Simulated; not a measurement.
# SnP (Fm-3m): notebook

The runs below take SnP through ladder of functionals, electric field gradients, with BLYP, PBEsol.

Everything below comes from runs of the program. Logs are shortened: lines on timing, memory, paths and dates and some standing lists are left out, and cuts for length are marked.

### Step 1. Starting point

It takes space group Fm-3m (No. 225, cubic). Conventional cell: a = 5.559 Å, b = 5.559 Å, c = 5.559 Å, α = 90.00°, β = 90.00°, γ = 90.00°. Sn (site symmetry m-3m) has 6 P at 2.78 Å as nearest neighbours. Around P (site symmetry m-3m) lie 6 Sn at 2.78 Å.

The cell comes from a database or a generator and needn't be the stable form of this composition.

### Step 2. Ladder of functionals, BLYP

Contents of input.yaml:

```yaml
crystal:
  lattice:
    - [0.0, 2.7793363473, 2.7793363473]
    - [2.7793363473, 0.0, 2.7793363473]
    - [2.7793363473, 2.7793363473, 0.0]
  atoms:
    - { symbol: Sn, position: [0.5, 0.5, 0.5] }
    - { symbol: P, position: [0.0, 0.0, 0.0] }
hamiltonian:
  xc: blyp
  pseudopotentials: { kind: paw, core: small }
kpoints:
  mp_grid: { grid: [8, 8, 8] }
scf:
  occupations: { method: methfessel_paxton, width: 0.1 }
  algorithm: direct_min
output:
  forces: true
  stress: true
  eigenvalues: true
  xc_energy_on_converged_density: [lda, pbe, pbesol, rpbe, revpbe, r2scan]
```

Potentials or basis: built-in PAW.

The run is started by

```bash
dft run input.yaml --threads 1 --pin off --max-ram 2560MiB --backend cpu --events-out ev --progress --plain --runs-dir out
```

Standard output:

```text
Warning: of Sn the run reads no dataset of the core that `hamiltonian.pseudopotentials.core` asks for: this build lists none beside the file that it uses, or the input names that file
Warning: RAYON_NUM_THREADS=1 ignored (pool sized by the plan → 1); use --threads N
Engine: dft, x86_64-unknown-linux-gnu
Pseudopotentials: kind: paw
Pseudopotential: Sn, paw, valence charge 14, recommended cutoff 420 eV (normal), Sn.paw
Pseudopotential: P, paw, valence charge 5, recommended cutoff 420 eV (normal), P.paw
Functional definition: BLYP
  parameter beta = 0.0042
  parameter a = 0.04918
  parameter b = 0.132
  parameter c = 0.2533
  parameter d = 0.349
  exchange = b88_x(beta = beta)
  correlation = lyp_c(a = a, b = b, c = c, d = d)
Crystal: 2 atoms, lattice volume = 42.939 Å³
Basis set: ecut = 420 eV, 869 PW (Γ), exchange–correlation on 54×54×54 points (8 copies of the dense FFT grid, shifted against one another)
Bands: 14, of which v1, the nominal top of the filled ones, is band 10 counted from 1 (9 counted from 0)
Symmetry: 48 space group operations
Space group: Fm-3m (ITA 225), of the structure as read, at distance tolerance 3.5e-5 Å
k-points: 29 of 512
Non-local potential: Sn, projectors of the file, l = 0: 2, l = 1: 2, l = 2: 2, l = 3: 2
Non-local potential: P, projectors of the file, l = 0: 2, l = 1: 2, l = 2: 2
PAW form: soft (Blöchl's): semilocal exchange-correlation on the pseudo side does not see the compensation charge
PAW frozen core: Sn, regenerated for the run's functional, and the local potential with it (the file was generated under x = pbe(κ = 0.804, μ = 0.2195149727645171), c = pbe(β = 0.06672455060314922))
PAW frozen core: P, regenerated for the run's functional, and the local potential with it (the file was generated under x = pbe(κ = 0.804, μ = 0.2195149727645171), c = pbe(β = 0.06672455060314922))
PAW one-centre angular grid: Sn, 590 points (default); XC on 64 Gauss nodes
PAW one-centre angular grid: P, 110 points (default); XC on 64 Gauss nodes
Initial density: superposition of atomic densities (neutral atoms: chi_scale 0, normalization atom), corrected by the library's trained network
Initial wavefunctions: pseudopotential atomic-orbital guess
Functional: x = b88, c = lyp
Listed functional: x = slater, c = lda
Listed functional: x = pbe(κ = 0.804, μ = 0.2195149727645171), c = pbe(β = 0.06672455060314922)
Listed functional: x = pbesol(κ = 0.804, μ = 0.12345679012345678), c = pbesol(β = 0.046)
Listed functional: x = rpbe, c = pbe(β = 0.06672455060314922)
Listed functional: x = revpbe(κ = 1.245, μ = 0.2195149727645171), c = pbe(β = 0.06672455060314922)
Listed functional: x = r2scan, c = r2scan; τ floored in thin density (d = 2e-4 eV/Å³)
SCF iter   1: F=—  HF=-6800.033953 eV  |F-HF|=—  |Δ(HF+E_count)|=         —  Δρ=8.28e-3  dr2=3.65e-2  ethr=1.77e-3  ⟨swp⟩=10.7  Hψ=1936  notcnv=1
preconditioner: auto → Kerker (q_TF=auto, 2.382 Å⁻¹)  [metal: Δε(μ)=0.049 eV  Ē_g=18.492 eV  σ=0.100 eV  W_gap=0.26  n_scr=14 (ndim 8)  ℏωp=24.7 eV  f_vac=0.000  D(μ)=1.22/eV (n_scr^D=14)]
iter 2 solved again at ethr=8.88e-6 eV; its pass at ethr=1.92e-4 eV (dr2=1.69e-3 eV) is discarded
SCF iter   2: F=—  HF=-6800.022856 eV  |F-HF|=—  |Δ(HF+E_count)|=   1.11e-2  Δρ=1.73e-3  dr2=1.68e-3  ethr=8.88e-6  ⟨swp⟩=2.5  Hψ=1738  notcnv=0
SCF iter   3: F=—  HF=-6800.022189 eV  |F-HF|=—  |Δ(HF+E_count)|=   6.67e-4  Δρ=1.56e-4  dr2=9.23e-6  ethr=8.83e-6  ⟨swp⟩=2.0  Hψ=684  notcnv=0
SCF iter   4: F=—  HF=-6800.022199 eV  |F-HF|=—  |Δ(HF+E_count)|=   1.03e-5  Δρ=3.28e-5  dr2=3.48e-7  ethr=4.86e-8  ⟨swp⟩=4.8  Hψ=1245  notcnv=0
SCF iter   5: F=—  HF=-6800.022199 eV  |F-HF|=—  |Δ(HF+E_count)|=   1.51e-7  Δρ=4.18e-6  dr2=3.65e-9  ethr=1.83e-9  ⟨swp⟩=3.2  Hψ=792  notcnv=0
Mixer restart at iter 5: flushing history
iteration 6: the input's own smearing fills from here on; a Gaussian of 0.1 eV has filled iterations ahead of it
SCF iter   6: F=—  HF=-6800.019151 eV  |F-HF|=—  |Δ(HF+E_count)|=         —  Δρ=6.10e-5  dr2=3.26e-6  ethr=1.92e-11  ⟨swp⟩=4.6  Hψ=1233  notcnv=0
SCF iter   7: F=—  HF=-6800.019150 eV  |F-HF|=—  |Δ(HF+E_count)|=   8.18e-7  S|Δr|=    0.00e0  Δρ=2.82e-5  dr2=6.97e-7  ethr=1.92e-11  ⟨swp⟩=5.1  Hψ=1356  notcnv=0
SCF iter   8: F=-6800.019150 eV  HF=-6800.019150 eV  |F-HF|=7.73e-9  |Δ(HF+E_count)|=   2.12e-7  S|Δr|=    0.00e0  Δρ=4.50e-6  dr2=1.30e-8  ethr=1.92e-11  ⟨swp⟩=5.0  Hψ=1244  notcnv=0
the search or the solves at the SCF's close seem to have found levels that the self-consistency loop had missed (the run counts 1). By its estimate they hold under 1e-12 electrons; where the run keeps them, the occupations were computed again with them
SCF 1 converged in 8 iterations: F = -6800.019150 eV  dr2 = 1.30e-8
  Residual-converged pass: ⟨swp⟩=2.0  Hψ=546  notcnv=0  max |occ|·‖R‖ = 6.6e-6 eV (tolerance 6.7e-6 eV)  dr2=1.30e-8  dr2_onsite=1.06e-9  max |Δocc| = 1.1e-12
SCF converged after 8 iterations
Stability not checked: this state was not tested for a lower state beside it, because cold or Methfessel-Paxton smearing, or corrected tetrahedra, fill the levels in a way that the test cannot read (fill_not_monotonic; see scf.lower_state_search)
Free energy (F): -6800.019150 eV
Harris-Foulkes:  -6800.019150 eV  (|F-HF|=7.73e-9)
Internal energy: -6800.017434 eV  (E = F + TS)
E sigma→0 (E₀):  -6800.018721 eV
Entropy (-TS):   -0.001716 eV (-0.858 meV/atom)
Fermi energy:    10.731830 eV
Step filling:    the computed levels leave a gap of 0.0312 eV = 0.3 smearing widths at the electron count; against every level under it full and every level over it empty, smearing changes F+E_penalty+E_count by -0.961 meV and its σ→0 estimate by -0.532 meV
--- Per-component energies (eV) ---
  E_band       = -60.741711
  E_kinetic    = 258.787303
  E_local      = -953.302967  (includes V_loc(G=0)·N_el)
  E_nonlocal   = 2.597668
  E_hartree    = 572.626998
  E_xc         = -440.624585
  E_vxc        = -153.484475  (∫ρ·V_xc dr)
  E_paw        = -4729.977440  (= ΣΔE_a)
  E_vpaw       = -360.589760  (= ΣTr[D̂ρ^β])
  E_aug_tail   = 0.000003  (compensation charges beyond the density's cutoff)
  E_ewald      = -1510.014546
  E_core_change = -0.109866  (= ΣΔE_core)
  E_smearing   = -0.001716  (= −TS)
  E_closure    = 0.000000  (closes the sum)
  Σ components = -6800.019150   (vs F -6800.019150, Δ=0.00e0)
--- Forces (eV/Å), atoms counted from 1 ---
  atom   1  Sn     0.00000000    -0.00000000     0.00000000
  atom   2  P      0.00000000     0.00000000     0.00000000
  max |Σ_I F_I| component: 7.21e-29 eV/Å
--- Stress (GPa, compression-positive) ---
        7.166008       0.000000       0.000000
       -0.000000       7.166008       0.000000
        0.000000       0.000000       7.166008
  P = ⅓ Tr σ = 7.1660 GPa (71.660 kbar)
--- E_xc of listed functionals on the converged density (eV per cell; not total energies) ---
  on the closing iteration's output density plus the core of the run's pseudopotentials (for a meta-GGA, its output tau too, plus the cores' where a run under it adds that), as the run's own E_xc is; on PAW an entry holds the one-centre parts besides; self-consistent for blyp alone
  E_xc = -4955.789481  lda
  E_xc = -5130.112666  pbe
  E_xc = -5040.113844  pbesol
  E_xc = -5141.844652  rpbe
  E_xc = -5138.482277  revpbe
  E_xc = -5147.936688  r2scan
--- Band table (eV; the first three rows and the last of 29) ---
  k-point 0: bands = ["-10.8951", "-10.8951", "-10.8873", "-10.8873", "-10.8873", "-2.4132", "8.7471", "9.4097", "9.4097", "9.4097", "16.6440", "16.6440", "16.6440", "16.7322"]
  k-point 1: bands = ["-10.8969", "-10.8969", "-10.8866", "-10.8833", "-10.8833", "-2.2111", "7.0510", "9.4350", "9.4350", "10.7449", "15.3681", "15.3681", "15.4383", "17.2013"]
  k-point 2: bands = ["-10.9029", "-10.9029", "-10.8849", "-10.8722", "-10.8722", "-1.6175", "4.9949", "9.5393", "9.5393", "11.6757", "13.7868", "13.7868", "14.3347", "17.8387"]
  k-point 28: bands = ["-10.9339", "-10.8912", "-10.8748", "-10.8748", "-10.8437", "0.8846", "3.5676", "5.7844", "5.7844", "11.4573", "13.1623", "16.6220", "16.6220", "19.8942"]
```

Run time: 2.3 s. Hardware: 1 thread of INTEL XEON PLATINUM 8581C at 2.30GHz (Emerald Rapids), shared host; peak memory 0.39 GiB.

What came out:

| Property | Result |
| --- | --- |
| Free energy | -6800.0192 eV |
| Pressure | 7.2 GPa |
| Band gap on the k mesh | none (metal or under the smearing width) |

Caveat: the PAW data sets come from PBE, with cores solved anew for the run's functional, which leaves a small shift of forces and pressure.

(Continued in part 2 of 2.)
